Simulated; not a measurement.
**An elastic constant from a strain scan in CsGeI3**

Method: DFT r2SCAN, scalar-relativistic, plane waves, PAW. Cutoff 500 eV, Γ-centred 6×6×6 k-points, Gaussian smearing of 0.05 eV. No spin polarisation. Energies are free energies at this smearing, counted from the undisturbed cell; pressure is positive in compression.

The starting cell (as given, not relaxed at this level; it stands at 0.5 GPa):

```yaml
crystal:
  lattice:
    - [4.17910, 2.41280, 3.53660]
    - [-4.17910, 2.41280, 3.53660]
    - [0.00000, -4.82561, 3.53660]
  atoms:
    - { symbol: Cs, position: [0.01000, 0.01000, 0.01000] }
    - { symbol: Ge, position: [0.53943, 0.53943, 0.53943] }
    - { symbol: I, position: [0.50693, 0.99874, 0.50693] }
    - { symbol: I, position: [0.50693, 0.50693, 0.99874] }
    - { symbol: I, position: [0.99874, 0.50693, 0.50693] }
```

The cell is strained by ε times the Voigt pattern (0, 0, 0, 1, 0, 0) (xx, yy, zz, yz, xz, xy; engineering shear) with fractional coordinates fixed. The cell holds 5 atoms in V0 = 213.96 Å³. The stress column is τ = (1/V0) dE/dε, got from the stress tensor σ (compression positive) at each point as −det(1 + εP) σ : P(1 + εP)⁻¹, with P the pattern as a tensor.

```
      ε  ΔE (meV/atom)  τ (GPa)
-0.0400          3.002   -0.558
-0.0200          0.758   -0.282
 0.0000          0.000    0.000
 0.0100          0.192    0.144
 0.0300          1.744    0.439
 0.0400              ?        ?
```

Question: Which combination of elastic constants does this scan measure, and how large is it?

Answer: For small ε, τ = τ0 + Kε with K = pᵀCp, which for this pattern is C44 in the Cartesian frame shown. The parabola through τ at ε = -0.0200, 0 and 0.0100 has slope K = 14.3 GPa at zero. The energies per cell, E = NΔE, of the same two points give K = 2[E(ε₊)/ε₊ − E(ε₋)/ε₋]/[(ε₊ − ε₋)V0] = 14.3 GPa, in agreement. These are clamped-ion values. The start is under stress, which shifts K from the elastic constant by about the size of that stress.

Question: Predict the withheld row at ε = 0.0400 from the harmonic law, and compare.

Answer: ΔE = V0(τ0 ε + Kε²/2)/N = 3.053 meV/atom and τ = 0.57 GPa. The calculation gives 3.117 meV/atom and 0.59 GPa, a miss of 2.1 % of the harmonic energy, so the harmonic law still holds here.

Forces appear on the atoms along this scan, and letting them relax would lower the energy and soften the response.

Time and hardware: 6 of the runs behind this (r2SCAN single point; inputs of 5 atoms) took 91 s to 2.4 min of wall time each (median 2.4 min), on one thread of Arm Neoverse V1. Launch command: `dft run input.yaml --threads 1 --pin off --max-ram 2560MiB --backend cpu --events-out ev --progress --plain --runs-dir out`. The hosts were shared, so the times are rough. The program was a development build.
